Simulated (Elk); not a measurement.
**Si: band structure with TB-mBJ**

Crystal: Si.

```
CELL_PARAMETERS angstrom
0.00000 2.72185 2.72185
2.72185 0.00000 2.72185
2.72185 2.72185 0.00000
ATOMIC_POSITIONS crystal
Si 0.50000 0.50000 0.50000
Si 0.75000 0.75000 0.75000
```

| Item | Value |
| --- | --- |
| Program | Elk 11.2.3 (patched build) |
| Task | band structure |
| Functional | TB-mBJ |
| Potentials or basis | APW+lo |
| rgkmax | 8 |
| k mesh | 8 × 8 × 8 |
| Occupations | fermi-dirac, width 0.05 eV |
| Spin | no spin polarisation |
| Band path | G-X-W-K-G-L-U-W-L-K |
| Local orbitals added to the species files | ["Si d"] |
| tasks | [0, 21] |
| Muffin-tin radii | Si 2.08 bohr |
| gmaxvr | 14 |
| lmaxapw | 9 |
| lmaxo | 8 |
| nrmtscf | 1.5 |
| nempty | 8 |
| epsengy | 1e-05 |
| maxscl | 120 |
| mixtype | 1 |
| beta0 | 0.15 |
| metagga | yes |

The band gap on the k mesh is 1.29 eV, indirect (least direct gap 3.22 eV). The band gap along the path is 1.25 eV, indirect (least direct gap 3.22 eV).

Levels at the corners of the path, in eV from the valence-band top:
```tsv
point	band 1	band 2	band 3	band 4	band 5	band 6	band 7	band 8
Γ	-11.57	0.00	0.00	0.00	3.22	3.22	3.22	4.39
X	-7.48	-7.48	-2.61	-2.61	1.39	1.39	11.04	11.04
W	-7.33	-7.33	-3.49	-3.49	4.67	4.67	5.70	5.70
K	-7.90	-6.90	-3.91	-2.20	1.87	4.62	8.18	8.40
Γ	-11.57	0.00	0.00	0.00	3.22	3.22	3.22	4.39
L	-9.29	-6.58	-1.07	-1.07	2.25	3.93	3.93	8.61
U	-7.90	-6.90	-3.91	-2.20	1.87	4.62	8.18	8.40
W	-7.33	-7.33	-3.49	-3.49	4.67	4.67	5.70	5.70
L	-9.29	-6.58	-1.07	-1.07	2.25	3.93	3.93	8.61
K	-7.90	-6.90	-3.91	-2.20	1.87	4.62	8.18	8.40
```

Wall time 18 s on 4 threads of Arm Neoverse V1, with other jobs on the host, peak memory 0.16 GiB.

Caveat: this is a model potential without an energy functional, so only levels have meaning; some core charge leaks from the spheres.
